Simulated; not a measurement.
# A run on HfS3 that went wrong

The input below was meant for crystalline HfS3, with PBE, plane waves and PAW.

```yaml
crystal:
  lattice:
    - [5.1340115123, 0.0, 0.0]
    - [0.0, 3.59888445, 0.0]
    - [-1.205881944, 0.0, 9.0894540011]
  atoms:
    - { symbol: Hf, position: [0.28558485, 0.75, 0.65135954] }
    - { symbol: Hf, position: [0.71441515, 0.25, 0.34864046] }
    - { symbol: S, position: [0.87572904, 0.75, 0.17818478] }
    - { symbol: S, position: [0.12427096, 0.25, 0.82181522] }
    - { symbol: S, position: [0.23770236, 0.25, 0.44809899] }
    - { symbol: S, position: [0.76229764, 0.75, 0.55190101] }
    - { symbol: S, position: [0.52715722, 0.25, 0.82195145] }
    - { symbol: S, position: [0.47284278, 0.75, 0.17804855] }
basis:
  ecutwfc: 420
kpoints:
  mp_grid: { grid: [6, 8, 4] }
hamiltonian:
  xc: pbe
scf:
  occupations: { method: gaussian, width: 0.02 }
  max_iter: 12
  convergence: { dr2_threshold: "1e-19 eV" }
output:
  forces: true
  stress: true
  eigenvalues: true
```

Command:

```bash
dft run input.yaml --threads 2 --pin off --max-ram 5120MiB --backend cpu --events-out ev --progress --plain --runs-dir out
```

From the log (HF is the Harris–Foulkes energy, dr2 the density residual in eV):

```text
Pseudopotential: Hf, paw, valence charge 26, recommended cutoff 420 eV (normal)
Pseudopotential: S, paw, valence charge 6, recommended cutoff 420 eV (normal)
Crystal: 8 atoms, lattice volume = 167.943 Å³
Basis set: ecut = 420 eV, 3297 PW (Γ), exchange–correlation on 72×50×128 points (8 copies of the dense FFT grid, shifted against one another)
Bands: 53, of which v1, the nominal top of the filled ones, is band 44 counted from 1 (43 counted from 0)
Symmetry: 4 space group operations
Space group: P21/m (ITA 11), of the structure as read, at distance tolerance 5.5e-5 Å
k-points: 70 of 192
Initial density: superposition of atomic densities, corrected by the library's trained network
SCF iter   1: HF=-36864.560751 eV  Δρ=3.61e-3  dr2=3.45e-2
SCF iter   2: HF=-36864.558154 eV  Δρ=1.95e-3  dr2=7.42e-3
SCF iter   3: HF=-36864.560216 eV  Δρ=4.54e-4  dr2=5.54e-4
automatic band count: iteration 3 solves 52 bands in place of 53: the levels show a gap, and the empty bands left out lie too high to hold charge; the band table lists the bands solved (type scf.n_extra_bands for more)
SCF iter   4: HF=-36864.560419 eV  Δρ=1.61e-4  dr2=6.07e-5
   ...
SCF iter  10: HF=-36864.560164 eV  Δρ=2.95e-7  dr2=2.29e-10
SCF iter  11: HF=-36864.560164 eV  Δρ=6.72e-8  dr2=1.09e-11
SCF iter  12: HF=-36864.560164 eV  Δρ=2.42e-8  dr2=1.87e-12
automatic band count: iteration 12 solves 53 bands in place of 52: the SCF can't look for a level among the bands left out, or has no iteration left to take one in, so it keeps every band
Error: did not converge after 12 iterations: dr2 = 1.87e-12 (threshold 1.00e-19), under the density mixer `msr1`, which `scf.mixing.algorithm: auto` chose by the deck's other keys (type `scf.mixing.algorithm: msr1` to keep it); raise `scf.max_iter`, which need not help a stalled SCF …
```

Problem. What is wrong, and how is it cured?

Solution. The fault is an SCF threshold too tight for the iterations allowed. The residual can't fall so far within the iterations allowed. The cure is the default threshold.

Fix:

```diff
 scf:
-  max_iter: 12
-  convergence: { dr2_threshold: "1e-19 eV" }
```

The mended run converges, with a largest force of 0.461 eV/Å, a gap on the mesh of 1.11 eV.

The mended run took 24 s on 2 threads of Intel(R) Xeon(R) Processor @ 2.70GHz, on a shared host, peak memory 0.73 GiB.